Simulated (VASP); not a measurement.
Write the native input for VASP 6.6.1 that does the following.

* Task: single point
* Functional: PBE
* Potentials or basis: VASP PAW PBE potentials, release 64 (B, P, Bi_d)
* Cutoff: 520 eV
* k mesh: 6 × 6 × 4
* Occupations: gaussian, width 0.1 eV
* Spin: no spin polarisation
* Dipole correction: no
* Further INCAR settings: ALGO = Normal; EDIFF = 1e-07; NBANDS = 21

The structure of BiB2P lies in POSCAR:

```
BiB2P
1.0
    3.5269711954      0.0000000000      0.0000000000
    0.0000000000      3.5269711954      0.0000000000
    0.0000000000      0.0000000000      5.1404131325
B P Bi
2 1 1
Direct
    0.5000000000      0.0000000000      0.7728585659
    0.0000000000      0.5000000000      0.2271414341
    0.0000000000      0.0000000000      0.0000000000
    0.5000000000      0.5000000000      0.5000000000
```

The cell comes from a database or a generator and needn't be the stable form of this composition.

The cell isn't the ideal one: As replaced by Bi, lengths x 1.044, strained and moved within the space group.

The input as run:

INCAR

```
PREC = Accurate
ENCUT = 520
EDIFF = 1E-7
ISMEAR = 0
SIGMA = 0.1
LREAL = False
LASPH = True
NELM = 100
ALGO = Normal
ISIF = 2
LWAVE = False
LCHARG = False
GGA = PE
NBANDS = 21
```

KPOINTS

```
regular mesh
0
Gamma
  6 6 4
```

Potentials or basis: VASP PAW PBE potentials, release 64 (B, P, Bi_d).

Command:

```bash
$ cat potpaw_PBE.64/B/POTCAR potpaw_PBE.64/P/POTCAR potpaw_PBE.64/Bi_d/POTCAR > POTCAR
$ mpirun -np 1 vasp_std > vasp.out
```

Results of the run:

```
Pressure               : 0.3 GPa
Largest force          : 1.881 eV/Å
Band gap on the k mesh : 0.58 eV, indirect (least direct gap 0.76 eV)
```

Caveat: spin-orbit coupling is left out, which as a rule narrows the gap of such compounds by several tenths of an eV; forces of over 1 eV/Å show positions far from the minimum, so gaps and moduli don't describe the material at rest.

Run time: 21 s on 1 thread of Intel(R) Xeon(R) Platinum 8559C (Emerald Rapids), on a shared host, peak memory 0.2 GiB.
